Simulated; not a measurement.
Crystal: CuO (Tenorite).

```xyz
4
Lattice="2.3447 -1.7134 0.0000 2.3447 1.7134 0.0000 -0.8606 0.0000 5.0594" Properties=species:S:1:pos:R:3 pbc="T T T"
Cu    0.7420   -0.8457    2.5297
Cu    1.1723    0.8457    0.0000
O     1.6421    0.2841    3.8133
O     2.0724   -0.2841    1.2836
```

```yaml
Program: an electronic-structure code
Task: single point
Functional: PBE
Potentials_or_basis: all-electron LAPW, scalar-relativistic
Cutoff: 461 eV (chosen from the basis error)
Basis_error_allowed: 0.001 eV/atom
k_mesh: 10 × 10 × 5
Occupations: fermi-dirac, width 0.05 eV
Spin: no spin polarisation
```

On this cell: pressure 5.7 GPa; largest force 0.760 eV/Å; band gap on the k mesh none (metal or under the smearing width).

The same run follows on a disturbed copy (atoms moved at random, drawn with an rms of 0.05 Å):

```
Cu O
1.0
     2.34465   -1.71340    0.00000
     2.34465    1.71340    0.00000
    -0.86055    0.00000    5.05944
Cu O
2 2
Direct
  0.50570 0.99000 0.49524
  0.01154 0.50101 0.99728
  0.40012 0.57752 0.76099
  0.57635 0.41408 0.25814
```

Question: What does the disturbed cell give?

Answer: The energy (extrapolated to zero smearing) moves by +19.5 meV/atom; pressure 6.5 GPa; largest force 1.579 eV/Å; band gap on the k mesh none (metal or under the smearing width).

Forces in eV/Å, atoms in the order of the input:
```
Cu  -0.212  0.227  0.879
Cu  -1.121  0.521  0.812
O    0.908 -0.749 -1.053
O    0.426  0.001 -0.638
```

Stress tensor (GPa, compression positive):
```
 6.99 -0.01 -2.80
-0.01  6.79  0.73
-2.80  0.73  5.75
```

Caveats: the run has no spin polarisation; semilocal functionals often make such compounds metallic where correlation or magnetic order opens a gap, which also shifts bond lengths.

Run times: of two timed runs behind this (PBE single point; inputs of 4 atoms), the shorter took 87 s of wall time and the longer 4.9 min, on 2 threads of Arm Neoverse V1 or Arm Neoverse V2. Launch command: `dft run input.yaml --threads 2 --pin off --max-ram 6144MiB --backend cpu --events-out ev --progress --plain --runs-dir out`. The hosts were shared with other jobs. The program was a development build.
